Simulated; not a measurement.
A 7-atom cell of RbSrCO3F from a published structure at its r2SCAN geometry, run at 4 levels of theory. Non-magnetic calculation; the starting structure is a published one, and the numbers are computed.

The PBE+SOC input:
```yaml
crystal:
  lattice:
    - [5.2907842692, 0.0, 0.0]
    - [-2.6453921346, 4.581953583, 0.0]
    - [0.0, 0.0, 4.7941779833]
  atoms:
    - { symbol: Rb, position: [0.3333333333, 0.6666666667, 0.0] }
    - { symbol: Sr, position: [0.6666666667, 0.3333333333, 0.5] }
    - { symbol: C, position: [0.0, 0.0, 0.5] }
    - { symbol: O, position: [0.1406688434, 0.2813376868, 0.5] }
    - { symbol: O, position: [0.1406688434, 0.8593311566, 0.5] }
    - { symbol: O, position: [0.7186623132, 0.8593311566, 0.5] }
    - { symbol: F, position: [0.6666666667, 0.3333333333, 0.0] }
kpoints:
  mp_grid: { grid: [6, 6, 6] }
  band_path:
    path:
      - [0.0, 0.0, 0.0]
      - [0.5, 0.0, 0.0]
      - [0.3333333333, 0.3333333333, 0.0]
      - [0.0, 0.0, 0.5]
      - [0.5, 0.0, 0.5]
      - [0.3333333333, 0.3333333333, 0.5]
    npoints: 1
hamiltonian:
  xc: pbe
scf:
  occupations: { method: fixed }
  n_extra_bands: 10
magnetization:
  noncollinear: true
  spin_orbit: true
output:
  forces: true
  stress: true
  eigenvalues: true
```

Main results, then, where recorded, the levels near the gap in eV from the Fermi energy (columns number the bands from 0), one row a point of the path (Γ, M, K, A, L, H):
```
Crystal: 7 atoms, lattice volume = 116.221 Å³
Symmetry: 12 space group operations + 12 with time reversal
Magnetic group: BNS 187.210 (UNI 1440)
```
```
Basis set: ecut = 420 eV, 2267 PW (Γ)
Bands: 58, of which v1, the nominal top of the filled ones, is band 48 counted from 1 (47 counted from 0)
k-points: 28 of 216 (time reversal used)
Free energy (F): -9581.106620 eV
Fermi energy:    4.272552 eV
--- Forces (eV/Å), atoms counted from 1 ---
  atom   1  Rb      0.00000      0.00000      0.00000
  atom   2  Sr      0.00000      0.00000      0.00000
  atom   3  C       0.00000      0.00000      0.00000
  atom   4  O       0.00000      0.48787      0.00000
  atom   5  O       0.42251    -0.24394      0.00000
  atom   6  O     -0.42251    -0.24394      0.00000
  atom   7  F       0.00000      0.00000      0.00000
--- Stress (GPa, compression-positive) ---
        3.126811       0.000000       0.000000
        0.000000       3.126811       0.000000
        0.000000       0.000000       1.533544
  P = ⅓ Tr σ = 2.5957 GPa (25.957 kbar)
```
```tsv
band_38	band_39	band_40	band_41	band_42	band_43	band_44	band_45	band_46	band_47	band_48	band_49	band_50	band_51	band_52	band_53
-1.415	-1.415	-1.415	-1.415	-1.389	-1.389	-1.336	-1.336	-0.003	-0.003	4.254	4.254	6.050	6.050	6.660	6.660
-2.354	-2.354	-1.541	-1.541	-1.464	-1.464	-1.311	-1.311	-0.503	-0.503	5.738	5.738	5.848	5.848	6.958	6.958
-2.290	-2.279	-1.760	-1.757	-1.410	-1.410	-1.343	-1.343	-0.595	-0.590	5.558	5.561	5.862	5.879	7.493	7.525
-1.404	-1.404	-1.347	-1.347	-1.291	-1.291	-1.275	-1.275	0.000	0.000	5.435	5.435	6.059	6.059	6.951	6.951
-2.304	-2.304	-1.570	-1.570	-1.540	-1.540	-1.296	-1.296	-0.517	-0.517	5.976	5.976	6.918	6.918	7.614	7.614
-2.343	-2.326	-1.702	-1.697	-1.535	-1.531	-1.292	-1.277	-0.610	-0.602	6.058	6.063	7.270	7.286	7.464	7.487
```

The PBE+SOC gap is indirect, 4.25 eV (A to Γ), below the direct gap of 4.26 eV at Γ. Least and direct gap differ so little that the kind isn't settled.

Q: Another run on the same cell gave
```
Basis set: ecut = 500 eV, 2921 PW (Γ)
Bands: 29, of which v1, the nominal top of the filled ones, is band 24 counted from 1 (23 counted from 0)
k-points: 28 of 216 (time reversal used)
Free energy (F): -9607.828039 eV
Fermi energy:    3.817078 eV
--- Forces (eV/Å), atoms counted from 1 ---
  atom   1  Rb      0.00000      0.00000      0.00000
  atom   2  Sr      0.00000      0.00000      0.00000
  atom   3  C       0.00000      0.00000      0.00000
  atom   4  O       0.00000    -0.00028      0.00000
  atom   5  O     -0.00024      0.00014      0.00000
  atom   6  O       0.00024      0.00014      0.00000
  atom   7  F       0.00000      0.00000      0.00000
--- Stress (GPa, compression-positive) ---
        0.008998       0.000000       0.000000
        0.000000       0.008998       0.000000
        0.000000       0.000000      -0.005729
  P = ⅓ Tr σ = 0.0041 GPa (0.041 kbar)
```
```tsv
band_19	band_20	band_21	band_22	band_23	band_24	band_25	band_26
-1.394	-1.394	-1.355	-1.355	-0.003	4.770	6.772	7.303
-2.341	-1.534	-1.440	-1.291	-0.494	6.261	6.450	7.601
-2.261	-1.755	-1.390	-1.321	-0.580	6.258	6.279	8.237
-1.365	-1.365	-1.264	-1.264	0.000	6.183	6.538	7.576
-2.286	-1.561	-1.519	-1.276	-0.507	6.680	7.436	8.265
-2.313	-1.694	-1.518	-1.263	-0.592	6.755	7.746	8.152
```
Which level of theory and mesh gave it?

A: It is r2SCAN, on 6×6×6; the blocks that differ from the first input, but for the band path:
```yaml
hamiltonian:
  xc: r2scan
scf:
  occupations: { method: fixed }
  n_extra_bands: 5
```
(magnetization left out)
With r2SCAN the valence top lies at A and the conduction bottom at Γ, 4.770 eV higher; the smallest vertical gap, at Γ, is 4.773 eV. Least and direct gap differ so little that the kind isn't settled. The mean stress is close to zero (0.00 GPa).

Q: In the first input these blocks are replaced (the band path and keys that only write files left aside):
```yaml
kpoints:
  mp_grid: { grid: [6, 6, 4] }
hamiltonian:
  xc: hse06
scf:
  occupations: { method: fixed }
  n_extra_bands: 5
```
(magnetization left out)
What comes out?

A:
```
Basis set: ecut = 420 eV, 2267 PW (Γ)
Bands: 29, of which v1, the nominal top of the filled ones, is band 24 counted from 1 (23 counted from 0)
k-points: 21 of 144 (time reversal used)
Exchange kernel: α = 0.2500, screened, ω = 0.2079 Å⁻¹, Wigner–Seitz truncation, v(0) = 1046.1013 eV·Å³, q-mesh 6×6×4
hybrid outer 1: dexx = +1.841e-2 eV, tail = 3.36e-5 eV
hybrid outer 2: dexx = +5.210e-7 eV, tail = 1.04e-8 eV, Δε = 1.51e-3 eV, ΔF = 1.33e-2 eV/Å
hybrid outer 3: dexx = +4.117e-10 eV, tail = 3.70e-10 eV, Δε = 4.57e-5 eV, ΔF = 3.38e-4 eV/Å
Free energy (F): -9584.336959 eV
Fermi energy:    2.933444 eV
--- Forces (eV/Å), atoms counted from 1 ---
  atom   1  Rb      0.00000      0.00000      0.00000
  atom   2  Sr      0.00000      0.00000      0.00000
  atom   3  C       0.00000      0.00000      0.00000
  atom   4  O       0.00000    -0.50696      0.00000
  atom   5  O     -0.43904      0.25348      0.00000
  atom   6  O       0.43904      0.25348      0.00000
  atom   7  F       0.00000      0.00000      0.00000
--- Stress (GPa, compression-positive) ---
       -0.518419       0.000000       0.000000
        0.000000      -0.518419       0.000000
        0.000000       0.000000       0.569508
  P = ⅓ Tr σ = -0.1558 GPa (-1.558 kbar)
```
```tsv
band_19	band_20	band_21	band_22	band_23	band_24	band_25	band_26
-1.368	-1.368	-1.283	-1.283	-0.003	5.958	8.153	8.574
-2.410	-1.555	-1.327	-1.170	-0.508	7.535	7.785	8.864
-2.324	-1.787	-1.279	-1.196	-0.595	7.554	7.567	9.406
-1.378	-1.378	-1.146	-1.146	0.000	7.417	7.837	8.855
-2.349	-1.583	-1.421	-1.159	-0.521	8.059	8.721	9.589
-2.379	-1.720	-1.429	-1.143	-0.609	8.156	9.061	9.431
```
HSE06 gives an indirect gap of 5.958 eV, from A to Γ; the least direct gap is 5.961 eV at Γ. Least and direct gap differ so little that the kind isn't settled. With the atoms held, the mean pressure is -0.2 GPa (compression positive). (The program warns that its thresholds are loose for a hybrid's stress.)

PBE0. Against the first input these blocks differ (the band path and keys that only write files left aside):
```yaml
kpoints:
  mp_grid: { grid: [6, 6, 4] }
hamiltonian:
  xc: pbe0
scf:
  occupations: { method: fixed }
  n_extra_bands: 5
```
(magnetization left out)

```
Basis set: ecut = 420 eV, 2267 PW (Γ)
Bands: 29, of which v1, the nominal top of the filled ones, is band 24 counted from 1 (23 counted from 0)
k-points: 21 of 144 (time reversal used)
Exchange kernel: α = 0.2500, full range, Wigner–Seitz truncation, v(0) = 22100.5245 eV·Å³, q-mesh 6×6×4
hybrid outer 1: dexx = +2.361e-2 eV, tail = 3.81e-5 eV
hybrid outer 2: dexx = +8.150e-7 eV, tail = 1.89e-8 eV, Δε = 1.66e-3 eV, ΔF = 1.52e-2 eV/Å
hybrid outer 3: dexx = +6.296e-10 eV, tail = 3.29e-10 eV, Δε = 7.16e-5 eV, ΔF = 2.66e-4 eV/Å
Free energy (F): -9584.410700 eV
Fermi energy:    2.528208 eV
--- Forces (eV/Å), atoms counted from 1 ---
  atom   1  Rb      0.00000      0.00000      0.00000
  atom   2  Sr      0.00000      0.00000      0.00000
  atom   3  C       0.00000      0.00000      0.00000
  atom   4  O       0.00000    -0.50669      0.00000
  atom   5  O     -0.43881      0.25334      0.00000
  atom   6  O       0.43881      0.25334      0.00000
  atom   7  F       0.00000      0.00000      0.00000
--- Stress (GPa, compression-positive) ---
       -0.594424       0.000000       0.000000
        0.000000      -0.594424       0.000000
        0.000000       0.000000       0.498569
  P = ⅓ Tr σ = -0.2301 GPa (-2.301 kbar)
```
```tsv
band_19	band_20	band_21	band_22	band_23	band_24	band_25	band_26
-1.370	-1.370	-1.289	-1.289	-0.004	6.720	8.944	9.349
-2.425	-1.559	-1.333	-1.173	-0.516	8.307	8.570	9.636
-2.337	-1.795	-1.284	-1.200	-0.605	8.326	8.347	10.181
-1.381	-1.381	-1.148	-1.148	0.000	8.191	8.618	9.637
-2.363	-1.588	-1.429	-1.163	-0.530	8.849	9.502	10.374
-2.394	-1.727	-1.437	-1.147	-0.619	8.947	9.840	10.216
```

With PBE0 the valence top lies at A and the conduction bottom at Γ, 6.720 eV higher; the smallest vertical gap, at Γ, is 6.723 eV. Least and direct gap differ so little that the kind isn't settled. With the atoms held, the mean pressure is -0.2 GPa (compression positive). (The program warns that its thresholds are loose for a hybrid's stress.)

Small level splittings and stresses of the hybrids carry the error of their coarser meshes.

Totals of different functionals, or with and without spin-orbit coupling, can't be compared.

Only the levels marked +SOC include spin-orbit coupling.

The meshes of the hybrids are coarse, so their gaps aren't converged to the digits shown.
